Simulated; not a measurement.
# Moving the functional in ZrO2

```
Zr O
1.0
     5.26000    0.00000    0.00000
     0.00000    5.06800    0.00000
     0.00000    0.00000    5.07700
Zr O
4 8
Direct
  0.53000 0.73300 0.25000
  0.47000 0.26700 0.75000
  0.03000 0.26700 0.25000
  0.97000 0.73300 0.75000
  0.72900 0.46300 0.50000
  0.27100 0.53700 0.00000
  0.22900 0.53700 0.50000
  0.77100 0.46300 0.00000
  0.86100 0.93200 0.39400
  0.13900 0.06800 0.89400
  0.36100 0.06800 0.39400
  0.63900 0.93200 0.89400
```

Measurements of this composition are mostly on another form, of space group No. 14.

Kept alike: task band structure; k mesh 5 × 5 × 5; occupations fermi-dirac, width 0.05 eV; no spin polarisation. Program: an electronic-structure code, all-electron LAPW, scalar-relativistic. The mesh is that of the run's cell of 12 atoms. No spin-orbit coupling.

| run | band gap (eV) | pressure (GPa) |
| --- | --- | --- |
| A | 3.817 | -0.95 |
| B | 3.879 | 6.15 |
| C | 3.777 | -6.32 |

Pressure is positive in compression. Gaps are the smaller of the mesh's and the band path's.

The runs differ in the functional alone: LDA; PBE; PBEsol. Which run is which?

Run A is PBEsol; run B is PBE; run C is LDA. The band gap runs from 3.777 (LDA) to 3.879 eV (PBE). From PBE: LDA -0.102; PBEsol -0.062. The pressure runs from -6.32 (LDA) to 6.15 GPa (PBE). From PBE: LDA -12.47; PBEsol -7.10. A positive pressure means that the functional's own cell is larger than the one given, a negative one that it is smaller.

Wall-clock times with 12 atoms in the input: LDA band structure, 67 s; PBE band structure, 70 s; PBEsol band structure, 71 s. They ran on 8 threads of Intel Xeon at 2.7 GHz. Launch command: `dft run input.yaml --threads 8 --pin off --max-ram 24576MiB --backend cpu --events-out ev --progress --plain --runs-dir out`. Each time covers all that its run computed. The hosts were shared, and the program was a development build.
